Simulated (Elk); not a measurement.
# BaTiO3 (Barioperovskite) in Elk: the effect of functional

Crystal: BaTiO3 (Barioperovskite).

```
CELL_PARAMETERS angstrom
3.98550 0.00000 0.00000
0.00000 2.83690 2.84515
0.00000 -2.83690 2.84515
ATOMIC_POSITIONS crystal
Ba 0.00000 0.00000 0.00000
Ti 0.50000 0.51240 0.51240
O 0.50000 0.99184 0.50524
O 0.50000 0.50524 0.99184
O 0.00000 0.48740 0.48740
```

Alike in all runs:

| Item | Value |
| --- | --- |
| Program | Elk 11.2.3 (patched build) |
| Task | band structure |
| Potentials or basis | APW+lo |
| rgkmax | 8 |
| k mesh | 7 × 7 × 7 |
| Occupations | fermi-dirac, width 0.05 eV |
| Spin | no spin polarisation |

**Question.** One run gave: gap on the mesh 2.63 eV. Which functional did it use?
A. PBEsol
B. LDA
C. TB-mBJ

**Answer.** C.

| functional | gap on the mesh (eV) |
| --- | --- |
| PBEsol | 1.93 |
| LDA | 1.89 |
| TB-mBJ | 2.63 |

Caveats: spin-orbit coupling is left out, which moves the levels of the heavy elements; some core charge leaks from the spheres; this is a model potential without an energy functional, so only levels have meaning (some runs).

A k mesh can miss the band edges.

Wall times with 5 atoms in the input: LDA band structure, 4.2 min; PBEsol band structure, 4.2 min; TB-mBJ band structure, 20 min. They ran on 8 threads of Arm Neoverse V2. Launch command: `OMP_NUM_THREADS=8 elk`. The times give a sense of scale, and aren't a controlled comparison. The hosts were shared, so the times are rough.
